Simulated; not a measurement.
Pt under strain

These are results of an electronic-structure code, DFT r2SCAN, scalar-relativistic, plane waves, PAW, not measurements. Settings: 500 eV cutoff, 18×18×14 k-mesh, Gaussian smearing of 0.10 eV, no spin polarisation.

Reference structure (relaxed):

```xyz
2
Lattice="1.9701 1.9701 0.0000 -1.9701 1.9701 0.0000 0.0000 0.0000 3.9402" Properties=species:S:1:pos:R:3 pbc="T T T"
Pt    0.0000    0.0000    0.0000
Pt    0.0000    1.9701    1.9701
```

Deformation: biaxial strain in the a-b plane, with the length and tilt of c and the atoms relaxed, all within the symmetry that the strain leaves. Energies are extrapolated to zero smearing.

Spin–orbit coupling is left out, which can shift energies with elements as heavy as these.

| strain (%) | ΔE (meV/atom) | a (Å) | b (Å) | c (Å) |
| --- | --- | --- | --- | --- |
| -3.0 | 22.8 | 2.703 | 2.703 | 4.111 |
| -2.0 | 8.9 | 2.730 | 2.730 | 4.053 |
| -1.0 | 1.8 | 2.758 | 2.758 | 3.998 |
| +0.0 | 0.0 | 2.786 | 2.786 | 3.940 |
| +1.0 | 1.9 | 2.814 | 2.814 | 3.881 |
| +2.0 | 6.7 | 2.842 | 2.842 | 3.821 |
| +3.0 | 13.8 | 2.870 | 2.870 | 3.759 |

Does one stiffness describe the whole range?

No: the innermost pair of points gives (1/V) d²E/dε² = 382 GPa and a cubic fit over all points 429 GPa, so terms beyond the third order count over this range.

How does the free axis c answer a small strain?

Between the innermost points its strain is -1.49 times the applied one.

Wall time of the runs with 2 atoms in the input, where recorded: r2SCAN single point, 22 s on one thread of AMD EPYC 7R43 (Zen 3); r2SCAN cell relaxation (6 runs), 2.3 to 3.8 min each on one thread of Intel Xeon Platinum 8259CL (Skylake/Cascade Lake). The times give a sense of scale, and aren't a controlled comparison. The hosts were shared with other jobs. The program was a development build.
